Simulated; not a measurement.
**Debugging a calculation of In$_{2}$Se$_{3}$**

Intended: In$_{2}$Se$_{3}$, PBEsol, plane waves and PAW. The input:

```yaml
crystal:
  lattice:
    - [3.9754087609, 0.0, 0.0]
    - [1.986098734, 3.4440312671, 0.0]
    - [0.0164400351, 0.028333768, 9.864078364]
  atoms:
    - { symbol: In, position: [0.33315194, 0.33416877, 0.8103707] }
    - { symbol: In, position: [0.66684806, 0.66583123, 0.1896293] }
    - { symbol: Se, position: [0.0, 0.0, 0.0] }
    - { symbol: Se, position: [0.3334388, 0.33118431, 0.32365472] }
    - { symbol: Se, position: [0.6665612, 0.66881569, 0.67634528] }
basis:
  ecutwfc: 420
kpoints:
  mp_grid: { grid: [10, 10, 4] }
hamiltonian:
  xc: hse
scf:
  occupations: { method: gaussian, width: 0.01 }
output:
  forces: true
  stress: true
  eigenvalues: true
```

Command:

```bash
dft run input.yaml --threads 1 --pin off --max-ram 2560MiB --backend cpu --events-out ev --progress --plain --runs-dir out
```

From the log:

```text
Error: YAML parse error: error: line 17 column 7: hamiltonian.xc: unknown variant `hse`, expected one of `lda`, `lda-pw`, `pw92`, `pbe`, `pbesol`, `rpbe`, `revpbe`, `blyp`, `pbe0`, `revpbe0`, `b3lyp`, `b3lyp5`, `hse06`, `wpbeh`, `hiss`, `lc_wpbe`, `cam_b3lyp`, `hf`, `r2scan`, `r2scanh`, `r2scan0`, `r2scan50`
  --> <input>:17:7
   |
15 |   mp_grid: { grid: [10, 10, 4] }
16 | hamiltonian:
17 |   xc: hse
   |       ^ hamiltonian.xc: unknown variant `hse`, expected one of `lda`, `lda-pw`, `pw92`, `pbe`, `pbesol`, `rpbe`, `revpbe`, `blyp`, `pbe0`, `revpbe0`, `b3lyp`, `b3lyp5`, `hse06`, `wpbeh`, `hiss`, `lc_wpbe`, `cam_b3lyp`, `hf`, `r2scan`, `r2scanh`, `r2scan0`, `r2scan50`
18 | scf:
19 |   occupations: { method: gaussian, width: 0.01 }
   |
```

Task: What is the cause?
A. A cutoff meant in rydberg typed as eV
B. Too few SCF iterations allowed
C. A functional's name that the program doesn't know
D. An unconverged density accepted at the iteration limit
E. Spin-orbit coupling without non-collinear spin

Result: C. The name isn't in the program's list. The cure is a listed name.

Mended input, as a difference:

```diff
 hamiltonian:
-  xc: hse
+  xc: pbesol
```

Result of the mended run: a gap on the mesh of 0.19 eV, a largest force of 0.119 eV/Å.

The mended run took 27 s on 1 thread of AMD EPYC 9R45 96-Core Processor (Zen 5), on a shared host, peak memory 1 GiB.